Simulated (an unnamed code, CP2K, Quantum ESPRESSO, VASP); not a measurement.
# BaZrO3: 4 runs at one level of theory

```
CELL_PARAMETERS angstrom
4.19134 0.00000 0.00000
0.00000 4.19134 0.00000
0.00000 0.00000 4.19134
ATOMIC_POSITIONS crystal
Ba 0.00000 0.00000 0.00000
Zr 0.50000 0.50000 0.50000
O 0.50000 0.50000 0.00000
O 0.50000 0.00000 0.50000
O 0.00000 0.50000 0.50000
```

Alike in all runs: task equation of state; functional PBEsol; k mesh 6 × 6 × 6; occupations fermi-dirac, width 0.05 eV; no spin polarisation; no spin-orbit coupling.

| program and potentials | plane-wave cutoff (eV) | notes | equilibrium volume (Å³/atom) | bulk modulus (GPa) |
| --- | --- | --- | --- | --- |
| CP2K, POTENTIAL_UZH Ba GTH-PBE-q10, Zr GTH-PBE-q12, O GTH-PBE-q6; TZVP-MOLOPT-PBE-GTH basis | - | atomic basis; potentials made for PBE | 14.84 | 160.9 |
| VASP, PBE PAW files Ba_sv, O, Zr_sv, 520 eV | 520 | potentials made for PBE | 14.73 | 162.2 |
| unnamed code, all-electron LAPW, scalar-relativistic | - | - | 14.61 | 162.9 |
| Quantum ESPRESSO, GBRV 1.5 PBEsol | 612 | - | 14.67 | 163.1 |

The equilibrium volume spans 14.61 (unnamed code, all-electron LAPW, scalar-relativistic) to 14.84 Å³/atom (CP2K, POTENTIAL_UZH Ba GTH-PBE-q10, Zr GTH-PBE-q12, O GTH-PBE-q6; TZVP-MOLOPT-PBE-GTH basis), with all-electron results at 14.61. The bulk modulus spans 160.9 (CP2K, POTENTIAL_UZH Ba GTH-PBE-q10, Zr GTH-PBE-q12, O GTH-PBE-q6; TZVP-MOLOPT-PBE-GTH basis) to 163.1 GPa (Quantum ESPRESSO, GBRV 1.5 PBEsol), with all-electron results at 162.9. Rows in atomic bases carry the error of their basis and grid, which can be large.

The functional is the same throughout but for its coding, so the spread measures potentials, basis and numerics; runs on potential files found faulty are left out.

The four runs describe nearly the same equation of state for cubic BaZrO3, with the remaining disagreement more visible in volume than in stiffness. The two largest volumes go with the two lowest bulk moduli, as expected when longer bonds sit on a softer part of the energy curve. The order breaks at the compact end, where the all-electron run has the smallest volume but Quantum ESPRESSO the highest modulus, by a margin too small to carry physical meaning. Both runs with PBE-derived potentials lie on the large-volume side, which may reflect a core-valence mismatch with PBEsol.

The considerable stiffness common to all rows comes from the corner-sharing Zr–O framework, in which strong ionic attraction is reinforced by mixing of O 2p with empty Zr 4d states. With straight Zr–O–Zr links, uniform compression must shorten these bonds directly instead of folding the octahedra. Because the five-atom cell cannot accommodate alternating octahedral tilts, the agreement does not establish that the cubic structure is stable against them.

Time and hardware:

|  | CP2K | VASP | unnamed code | Quantum ESPRESSO |
| --- | --- | --- | --- | --- |
| wall time | - | - | 62 s | - |
| run on | 4 threads | 2 cores (one MPI rank each) | 4 threads | 2 cores (one MPI rank each) |
| processor | Arm Neoverse N1 | AMD EPYC 7R43 (Zen 3) | Arm Neoverse V2 | Intel Xeon 6975P-C (Granite Rapids) |
| launch command | not recorded | `mpirun -np 2 vasp_std > vasp.out` | not recorded | `OMP_NUM_THREADS=1 mpirun -n 2 pw.x -nk 2 -in pw.in > pw.out` |

Each run was timed once on a shared host, so it is rough. Each covers the whole scan over volumes. The unnamed code was a development build. Quantum ESPRESSO was version 7.5.
